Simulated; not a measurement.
LuCuTe₂ (P-3m1) from a database structure, relaxed with r2SCAN, was run under altered settings. All numbers are computed, without spin polarisation but where a row says otherwise.

```xyz
4
Lattice="4.1938 0.0000 0.0000 -2.0969 3.6319 0.0000 0.0000 0.0000 6.6337" Properties=species:S:1:pos:R:3 pbc="T T T"
Lu    0.0000    0.0000    0.0000
Cu    0.0000    0.0000    3.3169
Te    0.0000    2.4213    1.7964
Te    2.0969    1.2106    4.8373
```

The base run's other keys:
```yaml
kpoints:
  mp_grid: { grid: [6, 6, 2] }
hamiltonian:
  xc: hse06
  pseudopotentials: { paw: { folder: soft_1 } }
scf:
  occupations: { method: fixed }
  n_extra_bands: 5
```

It takes 32 iterations with 1925 plane waves at 420 eV and 14 k points, and leaves a mean stress of +0.82 GPa. The gap over this mesh is 1.037 eV. It ran on 4 threads of Arm Neoverse N1, on a shared host.

Outcomes, with energy and stress as changes against the base:

| setting | outcome | ΔF (meV/atom) | Δ mean stress (GPa) | gap on the mesh (eV) | iterations | wall time |
| --- | --- | --- | --- | --- | --- | --- |
| PBE hybrid, exx coeff 0.35, omega 0.1 1/Å | converged | – | 0.0 | 1.730 | 32 | 75 s |
| PBE hybrid, exx coeff 0.35, omega 0.2078 1/Å | converged | – | +0.1 | 1.368 | 33 | 74 s |
| PBE hybrid, exx coeff 0.1, unscreened | converged | – | -0.1 | 0.801 | 26 | 61 s |
| basis.ecutwfc: 250 | converged, warned | +844 | +1.3 | 1.097 | 32 | 39 s |

A dash marks a value that wasn't obtained or can't be compared. Stress is positive in compression. The base took 72 s. The base's mesh is coarse for a hybrid, so its own values aren't converged.

- PBE hybrid, exx coeff 0.35, omega 0.1 1/Å. That is 35 % exact exchange, screened with ω = 0.1 1/Å, against HSE06's 25 % screened at 0.208 1/Å. The mean stress moves by 0.0 GPa and the gap on the mesh by +0.694 eV (to 1.730). Totals of different functionals aren't comparable. The program warns that on this mesh the truncation of the exchange isn't bounded, so part of the change can be an error of the mesh.
- PBE hybrid, exx coeff 0.35, omega 0.2078 1/Å. That is 35 % exact exchange, screened with ω = 0.2078 1/Å, against HSE06's 25 % screened at 0.208 1/Å. The mean stress moves by +0.1 GPa and the gap on the mesh by +0.331 eV (to 1.368). Totals of different functionals aren't comparable.
- PBE hybrid, exx coeff 0.1, unscreened. That is 10 % exact exchange, at all ranges, against HSE06's 25 % screened at 0.208 1/Å. The mean stress moves by -0.1 GPa and the gap on the mesh by -0.236 eV (to 0.801). Totals of different functionals aren't comparable.
- basis.ecutwfc: 250. 929 plane waves in place of 1925. The free energy moves by +844 meV an atom, the mean stress by +1.3 GPa and the gap on the mesh by +0.061 eV (to 1.097). The basis is too small: these are errors of the cutoff. Warned: cutoff below recommended.

Spin-orbit coupling is left out, which matters wherever the heavy atoms make up the band edges.

The program warns that its thresholds are loose for a hybrid's stress.

The meshes of the hybrids are coarse, so their gaps aren't converged to the digits shown.

The PAW potentials are those of the set soft_1; totals can't be set beside those of other sets.
